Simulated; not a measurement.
Method: DFT PBE, scalar-relativistic, plane waves, PAW.

Levels along Γ–Y–F0 | Δ0–Γ–Z–B0 | G0–T–Y | Γ–S–R–Z–T, in eV from the Fermi level, sorted by energy at each point. Points in fractions of the primitive reciprocal vectors: Γ (0.000 0.000 0.000), Y (0.500 0.500 0.000), F0 (0.317 0.683 0.000), Δ0 (-0.317 0.317 0.000), Z (0.000 0.000 0.500), B0 (-0.317 0.317 0.500), G0 (0.317 0.683 0.500), T (0.500 0.500 0.500), S (0.000 0.500 0.000), R (0.000 0.500 0.500).
| point | k (1/Å, with 2π) | band 87 | band 88 | band 89 | band 90 | band 91 | band 92 | band 93 |
| --- | --- | --- | --- | --- | --- | --- | --- | --- |
| Γ | 0.000 | -0.38 | -0.38 | -0.36 | -0.28 | 0.17 | 0.34 | 0.41 |
| - | 0.115 | -0.57 | -0.49 | -0.46 | -0.16 | 0.07 | 0.45 | 0.62 |
| - | 0.230 | -0.72 | -0.72 | -0.71 | -0.19 | 0.08 | 0.72 | 0.95 |
| - | 0.345 | -0.92 | -0.92 | -0.73 | -0.57 | 0.32 | 0.97 | 1.00 |
| - | 0.460 | -1.02 | -1.02 | -0.92 | -0.66 | 0.58 | 0.66 | 0.99 |
| Y | 0.576 | -1.03 | -1.03 | -0.91 | -0.65 | 0.55 | 0.82 | 0.99 |
| - | 0.656 | -1.03 | -1.00 | -0.85 | -0.65 | 0.60 | 0.76 | 1.02 |
| - | 0.737 | -1.01 | -0.91 | -0.71 | -0.64 | 0.55 | 0.75 | 1.12 |
| - | 0.818 | -0.79 | -0.75 | -0.62 | -0.55 | 0.23 | 1.01 | 1.12 |
| - | 0.899 | -0.63 | -0.62 | -0.43 | -0.39 | -0.10 | 1.07 | 1.20 |
| F0 | 0.980 | -0.56 | -0.54 | -0.27 | -0.18 | -0.16 | 0.82 | 1.01 |
| Δ0 | 0.980 | -0.56 | -0.54 | -0.27 | -0.18 | -0.16 | 0.82 | 1.01 |
| - | 1.121 | -0.38 | -0.23 | -0.14 | -0.11 | 0.17 | 0.21 | 0.60 |
| - | 1.261 | -0.38 | -0.37 | -0.23 | -0.09 | 0.04 | 0.33 | 0.53 |
| - | 1.402 | -0.55 | -0.55 | -0.49 | -0.07 | 0.15 | 0.47 | 1.07 |
| - | 1.543 | -0.67 | -0.43 | -0.36 | 0.05 | 0.31 | 0.33 | 0.58 |
| Γ | 1.683 | -0.38 | -0.38 | -0.36 | -0.28 | 0.17 | 0.34 | 0.41 |
| - | 1.794 | -0.67 | -0.41 | -0.40 | 0.09 | 0.28 | 0.33 | 0.56 |
| - | 1.905 | -0.60 | -0.50 | -0.47 | -0.01 | 0.17 | 0.91 | 0.92 |
| - | 2.015 | -0.59 | -0.52 | -0.39 | -0.12 | 0.06 | 0.96 | 1.40 |
| - | 2.126 | -0.51 | -0.46 | -0.25 | -0.21 | -0.03 | 0.37 | 2.09 |
| Z | 2.237 | -0.37 | -0.37 | -0.18 | -0.18 | -0.12 | -0.12 | 2.96 |
| - | 2.378 | -0.48 | -0.48 | -0.26 | -0.26 | 0.05 | 0.05 | 2.86 |
| - | 2.518 | -0.64 | -0.64 | -0.44 | -0.44 | 0.38 | 0.38 | 2.45 |
| - | 2.659 | -0.78 | -0.78 | -0.41 | -0.41 | 0.94 | 0.94 | 1.87 |
| - | 2.800 | -0.91 | -0.91 | -0.50 | -0.50 | 1.72 | 1.72 | 1.73 |
| B0 | 2.940 | -0.98 | -0.98 | -0.74 | -0.74 | 1.51 | 1.51 | 1.66 |
| G0 | 2.940 | -0.98 | -0.98 | -0.74 | -0.74 | 1.51 | 1.51 | 1.66 |
| - | 3.021 | -0.93 | -0.93 | -0.65 | -0.65 | 1.34 | 1.34 | 1.40 |
| - | 3.102 | -0.73 | -0.73 | -0.50 | -0.50 | 0.95 | 0.95 | 1.26 |
| - | 3.183 | -0.44 | -0.44 | -0.34 | -0.34 | 0.60 | 0.60 | 1.06 |
| - | 3.264 | -0.20 | -0.20 | -0.10 | -0.10 | 0.33 | 0.33 | 0.78 |
| T | 3.345 | -0.12 | -0.12 | 0.12 | 0.12 | 0.19 | 0.19 | 0.57 |
| - | 3.455 | -0.35 | -0.30 | -0.13 | -0.03 | -0.01 | 0.36 | 0.60 |
| - | 3.566 | -0.62 | -0.57 | -0.41 | -0.37 | -0.18 | 0.48 | 1.10 |
| - | 3.677 | -0.88 | -0.80 | -0.66 | -0.63 | 0.25 | 0.58 | 1.15 |
| - | 3.788 | -1.08 | -1.00 | -0.82 | -0.65 | 0.51 | 0.73 | 1.05 |
| Y | 3.898 | -1.03 | -1.03 | -0.91 | -0.65 | 0.55 | 0.82 | 0.99 |
| Γ | 3.898 | -0.38 | -0.38 | -0.36 | -0.28 | 0.17 | 0.34 | 0.41 |
| - | 4.023 | -0.67 | -0.40 | -0.38 | 0.09 | 0.14 | 0.38 | 0.55 |
| - | 4.148 | -0.66 | -0.55 | -0.45 | 0.00 | 0.10 | 0.57 | 0.93 |
| - | 4.273 | -0.61 | -0.53 | -0.39 | -0.07 | -0.04 | 0.74 | 1.15 |
| - | 4.398 | -0.52 | -0.42 | -0.19 | -0.15 | -0.09 | 0.67 | 1.01 |
| S | 4.522 | -0.35 | -0.35 | -0.25 | -0.25 | 0.21 | 0.21 | 1.39 |
| - | 4.633 | -0.39 | -0.39 | -0.31 | -0.31 | 0.26 | 0.26 | 1.39 |
| - | 4.744 | -0.56 | -0.56 | -0.47 | -0.47 | 0.48 | 0.48 | 1.40 |
| - | 4.855 | -0.81 | -0.81 | -0.53 | -0.53 | 0.90 | 0.90 | 1.46 |
| - | 4.965 | -0.87 | -0.87 | -0.42 | -0.42 | 1.46 | 1.46 | 1.56 |
| R | 5.076 | -0.91 | -0.91 | -0.34 | -0.34 | 1.63 | 1.63 | 1.76 |
| - | 5.201 | -0.85 | -0.85 | -0.39 | -0.39 | 1.32 | 1.32 | 1.56 |
| - | 5.326 | -0.73 | -0.73 | -0.48 | -0.48 | 0.68 | 0.68 | 1.68 |
| - | 5.451 | -0.56 | -0.56 | -0.38 | -0.38 | 0.27 | 0.27 | 2.11 |
| - | 5.575 | -0.44 | -0.44 | -0.24 | -0.24 | 0.01 | 0.01 | 2.66 |
| Z | 5.700 | -0.37 | -0.37 | -0.18 | -0.18 | -0.12 | -0.12 | 2.96 |
| - | 5.815 | -0.35 | -0.35 | -0.25 | -0.25 | -0.02 | -0.02 | 2.40 |
| - | 5.931 | -0.35 | -0.35 | -0.26 | -0.26 | 0.11 | 0.11 | 1.64 |
| - | 6.046 | -0.33 | -0.33 | -0.18 | -0.18 | 0.27 | 0.27 | 0.99 |
| - | 6.161 | -0.22 | -0.22 | -0.04 | -0.04 | 0.39 | 0.39 | 0.57 |
| T | 6.276 | -0.12 | -0.12 | 0.12 | 0.12 | 0.19 | 0.19 | 0.57 |

The cell has space group Cmce, 12 atoms and 180 electrons in the valence of the PAW potentials, and holds 2 elements, among them Ge; it is relaxed at this level.

Cutoff 420 eV, k mesh 8×8×8. No spin polarisation.

**Question.** Which material gives these bands?

**Answer.** CoGe2, conventional cell a = 10.917 Å, b = 5.672 Å, c = 5.675 Å, α = 90.00°, β = 90.00°, γ = 90.00°. Other compounds weren't ruled out.

Spin polarisation was left out, and a magnetic state may lie lower.

It was relaxed from a Materials Project cell.

Wall-clock times with 12 atoms in the input, where recorded: PBE single point, 1.9 min; PBE cell relaxation, 2.2 min. They ran on 4 threads of Arm Neoverse V2. Launch command: `dft run input.yaml --threads 4 --pin off --max-ram 8192MiB --backend cpu --events-out ev --progress --plain --runs-dir out`. This isn't a like-for-like benchmark. The hosts were shared with other jobs. The program was a development build.
